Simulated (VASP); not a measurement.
Crystal: SrMn2P2.

```
Sr Mn P
1.0
     3.85173    0.00000    0.00000
    -1.92586    3.33569    0.00000
     0.00000    0.00000    7.12575
Sr Mn P
1 2 2
Cartesian
  0.0000 0.0000 0.0000
  0.0000 2.2238 4.3626
  1.9259 1.1119 2.7632
  0.0000 2.2238 2.0954
  1.9259 1.1119 5.0304
```

The cell is a database's computed one.

* Program: VASP 6.6.1
* Task: relaxation of cell and atoms
* Functional: AM05
* Potentials or basis: VASP PAW PBE potentials, release 64 (Sr_sv, Mn_pv, P)
* Cutoff: 600 eV
* k mesh: 6 × 6 × 3
* Occupations: fermi-dirac, width 0.05 eV
* Spin: collinear spin, ferromagnetic start
* Starting moments: [0.0, 4.0, 4.0, 0.0, 0.0] μB

At the start: pressure -4.9 GPa; volume 18.31 Å³/atom.

Task: Where does the relaxation end?

Result: Over 7 steps the energy falls by 17.2 meV/atom and the volume is 17.39 Å³/atom (-5.0 %); space group P-3m1 (No. 164, to 0.05 Å); moment 3.48 μB per cell.

The path:
| step | energy change (eV) | largest force (eV/Å) | pressure (GPa) | volume (Å³) |
| --- | --- | --- | --- | --- |
| 1 | 0.0000 | 0.3948 | -4.93 | 91.55 |
| 2 | -0.0502 | 0.3472 | 3.58 | 84.29 |
| 3 | -0.0821 | 0.1111 | -0.02 | 86.93 |
| 4 | -0.0853 | 0.0797 | 0.13 | 86.66 |
| 5 | -0.0854 | 0.0616 | 0.11 | 86.70 |
| 6 | -0.0859 | 0.0342 | 0.05 | 86.81 |
| 7 | -0.0861 | 0.0023 | -0.04 | 86.94 |

Final structure:
```
Sr Mn P
1.0
     3.77096    0.00000    0.00000
    -1.88548    3.26575    0.00000
     0.00000    0.00000    7.05946
Sr Mn P
1 2 2
Direct
  0.00000 0.00000 0.00000
  0.33333 0.66667 0.61141
  0.66667 0.33333 0.38859
  0.33333 0.66667 0.29666
  0.66667 0.33333 0.70334
```

Caveat: the PAW data sets were made with another functional, which shifts forces and pressure a little; only a ferromagnetic start was run, and an antiferromagnetic order may lie lower in energy.

Timing: the AM05 cell relaxation behind this (5 atoms in its input) took 11 min (wall time) on one MPI rank of Intel Xeon Platinum 8259CL (Skylake/Cascade Lake). Launch command: `mpirun -np 1 vasp_std > vasp.out`. The host was shared with other jobs, which can slow a run.
